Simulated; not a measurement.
Stress against strain in BeSe

```yaml
crystal:
  lattice:
    - [0.00000, 2.53500, 2.53500]
    - [2.53500, 0.00000, 2.53500]
    - [2.53500, 2.53500, 0.00000]
  atoms:
    - { symbol: Be, position: [0.00000, 0.00000, 0.00000] }
    - { symbol: Se, position: [0.75000, 0.75000, 0.75000] }
```

Atom numbers follow the list: Be1, Se2.

The cell comes from COD entry 9008837, which wasn't checked; take it as a given geometry. It differs from other determinations.

These are results of DFT, PBE, all-electron LAPW, scalar-relativistic, not measurements.

The runs use a Γ-centred 10×10×10 k mesh, Fermi–Dirac smearing of 0.03 eV, basis error target 0.5 meV/atom, no spin polarisation.

The strain is applied along the Cartesian axes of the cell as listed (the other components stay zero). Fractional coordinates are held (clamped ions).

σ is the change of stress from the unstrained cell, whose pressure is 5.35 GPa (positive in compression); in σ tension is positive, so slopes are stress–strain coefficients at that pressure.

Only quantities that a quadratic follows smoothly over the whole series are listed; rougher ones are left out.

| εzz | σzz (GPa) | σxx (GPa) |
| --- | --- | --- |
| -0.0300 | -4.64 | -2.26 |
| -0.0200 | -3.06 | -1.46 |
| -0.0100 | -1.51 | -0.70 |
| 0.0000 | 0.00 | 0.00 |
| 0.0100 | 1.48 | 0.66 |
| 0.0300 | 4.34 | 1.84 |

(1) Fit the series and read off the stiffness at zero strain.

(2) One run, at εzz = 0.0200, is withheld. Predict its row.

## Answers

(1) Least-squares fits y = p0 + p1 x + p2 x² to the rows give σzz (GPa): p1 = 150, p2 = -170; σxx (GPa): p1 = 68.3, p2 = -240. So C11 = 150 GPa and C12 = 68 GPa, which gives B = (C11 + 2 C12)/3 = 95 GPa.

(2) The fits give 2.93, 1.27; the run gave 2.93, 1.27.

Timing: 7 timed runs behind this (inputs of 2 atoms) needed 11 to 16 s of wall time each (median 12 s), on one thread of Intel Xeon 6975P-C (Granite Rapids), where recorded. Some hosts were shared, so the times are rough. The program was a development build.
